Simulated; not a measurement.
# LaZn3P3: the cell at several levels of theory

An exercise on one series of results from a longer session: the logs are not shown, and one member is left open.

Code: an electronic-structure code. PAW datasets, plane waves, zero pressure. Computed at 0 K without zero-point motion; spin polarisation is off.

### The structure to begin with

Space group P6_3/mmc (No. 194), hexagonal; a = 4.049 Å, c = 20.184 Å in the conventional setting, 20.47 Å³ an atom. Around La lie 6 P at 2.96 Å; around Zn lie 3 P at 2.34 Å; around Zn lie 4 P at 2.40–2.48 Å; around P lie 3 Zn at 2.48 Å and 3 La at 2.96 Å; around P lie 5 Zn at 2.34–2.40 Å.

Structure file:

Space group P6_3/mmc (No. 194). a = 4.049 Å, b = 4.049 Å, c = 20.184 Å, α = 90.00°, β = 90.00°, γ = 120.00°
```tsv
atom	site	symmetry	x	y	z
La	2a	-3m.	0.0000	0.0000	0.5000
Zn	2d	-6m2	0.6667	0.3333	0.2500
Zn	4f	3m.	0.6667	0.3333	0.6312
P	4f	3m.	0.6667	0.3333	0.0896
P	2c	-6m2	0.6667	0.3333	0.7500
```

Set-up of the first run:

Contents of input.yaml:

```yaml
crystal:
  lattice:
    - [4.049012186, 0.0, 0.0]
    - [-2.024506093, 3.5065474133, 0.0]
    - [0.0, 0.0, 20.18381147]
  atoms:
    - { symbol: La, position: [0.0, 0.0, 0.5] }
    - { symbol: La, position: [0.0, 0.0, 0.0] }
    - { symbol: Zn, position: [0.66666667, 0.33333333, 0.25] }
    - { symbol: Zn, position: [0.33333333, 0.66666667, 0.75] }
    - { symbol: Zn, position: [0.66666667, 0.33333333, 0.63115875] }
    - { symbol: Zn, position: [0.33333333, 0.66666667, 0.36884125] }
    - { symbol: Zn, position: [0.33333333, 0.66666667, 0.13115875] }
    - { symbol: Zn, position: [0.66666667, 0.33333333, 0.86884125] }
    - { symbol: P, position: [0.66666667, 0.33333333, 0.08963959] }
    - { symbol: P, position: [0.33333333, 0.66666667, 0.91036041] }
    - { symbol: P, position: [0.33333333, 0.66666667, 0.58963959] }
    - { symbol: P, position: [0.66666667, 0.33333333, 0.41036041] }
    - { symbol: P, position: [0.66666667, 0.33333333, 0.75] }
    - { symbol: P, position: [0.33333333, 0.66666667, 0.25] }
kpoints:
  mp_grid: { grid: [6, 6, 2] }
hamiltonian:
  xc: pbe
scf:
  occupations: { method: fermi_dirac, width: 0.02 }
relax:
  f_tol: 0.005
  cell: {}
output:
  write_density: true
  write_potential: true
  elf: true
  volumetric_format: npy
```

On the command line:

```sh
> dft run input.yaml --threads 8 --pin off --max-ram 20275MiB --backend cpu --events-out ev --progress --plain --runs-dir out
```

Among the steps run: PBE: cell and atoms; Relaxation with r2SCAN; Relaxing with PBEsol; Relaxation with LDA.

One of the session's tables, all rows but one given; the rest of the session is left out.

```
 level  a (Å)   c (Å)  volume (Å³/atom)
   PBE  4.075  20.235            20.788
r2SCAN  4.048  20.193            20.468
PBEsol      ?       ?                 ?
   LDA  3.979  19.659            19.256
```

Q: Estimate the row for PBEsol from the others.

As computed: a (Å): 4.019; c (Å): 19.851; volume (Å³/atom): 19.837. In the column «a (Å)» it lies between LDA (3.979) and r2SCAN (4.048).

What this shows: The first relaxation changed the volume by +1.6 % from the start. The volume runs from LDA (least) to PBE (most), a spread of 8.0 %, or 2.6 % in length if all axes shared it alike.

Wall-clock times with 14 atoms in the input: PBE relaxation, 14 s; PBEsol relaxation, 16 s; LDA relaxation, 22 s; r2SCAN relaxation, 35 s. They ran on 8 threads of Arm Neoverse V2. The times give a sense of scale, and aren't a controlled comparison. The hosts were shared, so the times are rough. The program was a development build.
